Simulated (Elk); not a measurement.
# CdS: smallest direct gap on path against volume per atom

Results calculated with Elk 11.2.3 patched, not measured. All-electron APW+lo DFT of a crystal at fixed atoms; Kohn-Sham levels at symmetry points; band -1 is the highest filled and +1 the lowest empty one at that point, spin up along a +z start moment, with the sphere and l that carry most of the state.

Cell of the first row (space group F-43m, No. 216):
```
CdS
1.0
      0.0000     2.8829     2.8829
      2.8829     0.0000     2.8829
      2.8829     2.8829     0.0000
Cd S
1 1
Direct
  0.00000 0.00000 0.00000
  0.75000 0.75000 0.75000
```

Settings of every row: method all-electron APW+lo; functional PBE; relativity scalar; k mesh 7x7x7; filling fermi-dirac; smearing width 0.0272 eV; radius times cutoff 8; density cutoff 16 1/bohr; wave l max 10; potential l max 7; inner l max 3; radial mesh scale 2; empty states per atom 8; radial step 4; loop limit 120; point nuclei yes; added local orbitals S d.

Atom:
```csv
element,start moment (sign of the seed field),sphere radius (Å)
Cd,0,1.27
S,0,1.0742
```

Limits: semilocal functionals tend to give too small a gap; no spin-orbit coupling, which shifts gaps with heavier elements (CdS).

```csv
row,volume per atom (Å³),smallest direct gap on path (eV),band gap (eV)
1,23.96,1.213,1.213
2,24.469,1.169,1.169
3,24.979,?,?
4,25.234,1.103,1.103
5,25.489,1.082,1.082
6,25.744,1.06,1.06
7,25.999,1.038,1.038
8,26.508,0.995,0.995
9,27.018,0.952,0.952
```

Question: what smallest direct gap on path should row 3 give?

Worked fit of smallest direct gap on path. Take t = volume per atom − 26, in Å³. The shown rows have t = -2.04, -1.531, -0.766, -0.511, -0.256, -0.001, 0.508, 1.018. Their means are -0.44737 and 1.0765 eV; the sums about the means are S_tt = 7.112 and S_ty = -0.6071, whose ratio is the slope. Least squares give smallest direct gap on path = 1.0383 − 0.08536 × t eV. The rows lie off it by 0.001, 0.000, -0.001, 0.000, 0.000, 0.000, 0.000, 0.001. The withheld row has t = -1.021, so the fit gives 1.0383 − 0.08536 × (-1.021) = 1.125 eV.

The calculation gave 1.125 eV. The fit meets it to the printed digit.

The other values of row 3: band gap 1.125 eV.

Cost: 9 timed runs behind this (inputs of 2 atoms) needed 63 s to 2 min of wall time each (median 70 s), on one thread of Arm Neoverse N1. Launch command: `OMP_NUM_THREADS=1 elk`. The hosts were shared with other jobs.
